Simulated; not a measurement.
**C: moving C off its site**

C, P6_3/mmc, a = 2.522 Å, c = 8.237 Å (as given, not relaxed at this level: 2.3 GPa, forces to 0.33 eV/Å). The program: PBE, PAW, 420 eV, Γ-centred 12×12×4 mesh on 8 atoms, Gaussian smearing 0.05 eV; no spin polarisation.

```
C
1.0
     2.52210    0.00000    0.00000
    -1.26105    2.18420    0.00000
     0.00000    0.00000    8.23710
C
8
Direct
  0.00000 0.00000 0.09375
  0.00000 0.00000 0.59375
  0.00000 0.00000 0.40625
  0.00000 0.00000 0.90625
  0.33333 0.66667 0.15625
  0.66667 0.33333 0.65625
  0.33333 0.66667 0.34375
  0.66667 0.33333 0.84375
```

Atom 5 (C) moves by x along the unit vector (0.000, -0.943, -0.333), with its periodic images; all else is held. y is the free energy of the cell over the start, F the force along the path summed over the moved atoms.

```tsv
x (Å)	y (meV)	F (eV/Å)
-0.2000	?	?
-0.1333	303.0	4.07
-0.0667	85.6	2.37
0.0000	0.0	0.11
0.0333	18.4	-1.24
0.0667	84.3	-2.73
0.1000	202.3	-4.38
0.1333	378.1	-6.20
0.1667	618.1	-8.20
0.2000	927.2	-10.40
```

Question: Fit y = c1 x + c2 x² + c3 x³ to the energies of the other rows, give the force constant, and predict energy and force of the missing row.

Answer: Least squares on the rows shown. y = −124.80 x + 19170 x² + 23084 x³. The force constant is 2 c2 = 38.3 eV/Å², for the cell as given, at 2.3 GPa (for all images moving together, not for a lone atom). The force −dy/dx at the missing row is 5.02 eV/Å (computed 5.25). At x = -0.2000 the fit asked for gives 607.1 meV. The run gave 616.9 meV, so the fit is 9.8 meV too low, 1.1 % of the span of the series, against an rms of 0.6 meV on the fitted rows. The row lies outside the fitted range. With a term in x⁴ added, a fit to the same known rows predicts 620.0 meV, so most of the miss is curvature that the known rows already hold.

Cost: 10 runs of about 2.1 core-minutes in all, on Arm Neoverse V2 (shared hosts).